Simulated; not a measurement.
**Calculated field gradients at the nuclei for WO₃**

The cell is a Materials Project structure (computed, not necessarily an observed phase).

Space group P6/mmm (No. 191); a = 7.4029, c = 3.8064 Å, γ = 120.00°.

| site | Wyckoff | site symmetry | x | y | z |
| --- | --- | --- | --- | --- | --- |
| W | 3f | mmm | 0.5000 | 0.5000 | 0.0000 |
| O4 | 6l | mm2 | 0.2142 | 0.4285 | 0.0000 |
| O8 | 3g | mmm | 0.0000 | 0.5000 | 0.5000 |

One atom of each set is listed.

Computed with an electronic-structure code: DFT, PBE, plane waves and PAW, scalar-relativistic, 420 eV cutoff, Γ-centred 3×3×6 k-points, Fermi–Dirac smearing 0.02 eV.

Conventions: |V_zz| ≥ |V_yy| ≥ |V_xx|, η = (V_xx − V_yy)/V_zz, C_Q = eQV_zz/h.

17O: I = 5/2, Q = -25.58 mb. Quadrupole moments are those of Pyykkö's year-2017 table.

Task: Which values are expected at the nuclei?

Result: 

```csv
site,atoms,first shell,"V_xx, V_yy, V_zz (10²¹ V/m²)",η,C_Q (MHz)
W,3,6 O at 1.90–1.91 Å,"-0.15, -9.00, 9.15",0.97,–
O4,6,"2 W at 1.91 Å, angle 152°","-0.77, -1.91, 2.68",0.43,-1.66
O8,3,"2 W at 1.90 Å, angle 180°","-1.28, -1.80, 3.07",0.17,-1.90
```

At O4 V_zz runs parallel to the line that joins its two neighbours (within 1°). At O8 V_zz points along the line of its two bonds (within 1°).

W has no stable isotope with a ground-state quadrupole moment in the table, so no C_Q is given.

Without spin–orbit coupling the gradients at and beside W can be off by some per cent, at some sites by more. Where η is near 1 the sign of V_zz means little.

Hardware: 1 thread of Intel Xeon Platinum 8375C CPU @ 2.90GHz (Ice Lake) (x86_64; 44 cores open to the job, memory cap 2.5 GiB, no GPU), a shared host with a load of 0.5 a core. Wall time 12 s, CPU time 12 s, peak memory 0.56 GiB.
